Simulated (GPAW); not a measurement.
Input of a GPAW 26.7.0 run:

run.py

```python
from ase.dft.bandgap import bandgap
from ase.io import read, write
from gpaw import GPAW, PW

atoms = read('SiC.cif')

calc = GPAW(mode=PW(800),
            xc={'name': 'C09-vdW', 'backend': 'libvdwxc'},
            kpts={'size': (10, 10, 10), 'gamma': True},
            occupations={'name': 'fermi-dirac', 'width': 0.05},
            nbands=11,
            convergence={'density': 1e-05, 'energy': 1e-05},
            maxiter=150,
            txt='gpaw.txt')
atoms.calc = calc
energy = atoms.get_potential_energy()
forces = atoms.get_forces()
calc.write('gs.gpw')
write('result.traj', atoms)
print(f'Energy: {energy:.6f} eV')
print('Forces (eV/A):')
print(forces.round(4))
print('Fermi level:', round(calc.get_fermi_level(), 4), 'eV')
print(f'Gap: {bandgap(calc)[0]:.4f} eV, direct: {bandgap(calc, direct=True)[0]:.4f} eV')

path = atoms.cell.bandpath('GXWKGLUWLK,UX', npoints=100, eps=1e-4)
bs_calc = calc.fixed_density(kpts=path, symmetry='off', nbands=19,
                             convergence={'bands': 'CBM+6.0', 'eigenstates': 1e-6}, txt='bands.txt')
bs = bs_calc.band_structure()
bs.write('bs.json')
print(f'Gap on the path: {bandgap(bs_calc)[0]:.4f} eV')
```

Contents of SiC.cif:

```cif
data_SiC
_cell_length_a 3.08157135
_cell_length_b 3.08157135
_cell_length_c 3.08157135
_cell_angle_alpha 60.00000000
_cell_angle_beta 60.00000000
_cell_angle_gamma 60.00000000
_space_group_name_H-M_alt 'P1'
_space_group_name_Hall 'P 1'
_space_group_IT_number 1
loop_
_space_group_symop_operation_xyz
'x,y,z'
loop_
_atom_site_label
_atom_site_type_symbol
_atom_site_symmetry_multiplicity
_atom_site_Wyckoff_symbol
_atom_site_fract_x
_atom_site_fract_y
_atom_site_fract_z
_atom_site_occupancy
Si1 Si 1 a 0.0000000000 0.0000000000 0.0000000000 1
C1 C 1 a 0.7500000000 0.7500000000 0.7500000000 1
```

Potentials or basis: GPAW PAW data sets (gpaw-data 1.2.1), pw.

Launch:

```console
$ OMP_NUM_THREADS=1 python run.py
```

Question: Estimate the band gap along the path.

Answer: 1.33 eV, indirect (least direct gap 4.52 eV).

Question: Predict the band gap on the k mesh.

Answer: 1.33 eV, indirect (least direct gap 4.52 eV).

Levels at the corners of the path, in eV from the valence-band top:
```tsv
point	band 1	band 2	band 3	band 4	band 5	band 6	band 7	band 8
Γ	-15.37	0.00	0.00	0.00	6.32	7.29	7.29	7.29
X	-10.33	-7.79	-3.19	-3.19	1.33	4.29	13.99	13.99
W	-10.09	-7.00	-5.01	-4.71	5.18	9.44	9.48	9.72
K	-10.33	-7.25	-5.57	-2.60	3.08	7.75	11.83	12.44
Γ	-15.37	0.00	0.00	0.00	6.32	7.29	7.29	7.29
L	-11.78	-8.55	-1.05	-1.05	5.46	7.20	7.20	10.04
U	-10.33	-7.25	-5.57	-2.60	3.08	7.75	11.83	12.44
W	-10.09	-7.00	-5.01	-4.71	5.18	9.44	9.48	9.72
L	-11.78	-8.55	-1.05	-1.05	5.46	7.20	7.20	10.04
K	-10.33	-7.25	-5.57	-2.60	3.08	7.75	11.83	12.44
U	-10.33	-7.25	-5.57	-2.60	3.08	7.75	11.83	12.44
X	-10.33	-7.79	-3.19	-3.19	1.33	4.29	13.99	13.99
```

Caveat: the PAW data sets were made with another functional, which shifts forces and pressure a little.

**The experiment to reproduce.**

“Insight into the structural, elastic and electronic properties of a new orthorhombic 6O-SiC polytype”, 2020, pmc:7200658 quotes, for a bulk crystal of SiC: band gap 2.4 eV (indirect).

A measured gap of SiC is 2.4 eV (indirect; quoted in “Insight into the structural, elastic and electronic properties of a new orthorhombic 6O-SiC polytype”, 2020, pmc:7200658); the calculated 1.33 eV misses it by -1.07 eV. The value is that of C09-vdW, without temperature or zero-point motion.

Time and hardware: the C09-vdW band structure behind this (2 atoms in its input) needed 38 s on one thread of Intel Xeon Platinum 8488C (Sapphire Rapids). The host was shared with other jobs, which can slow a run.
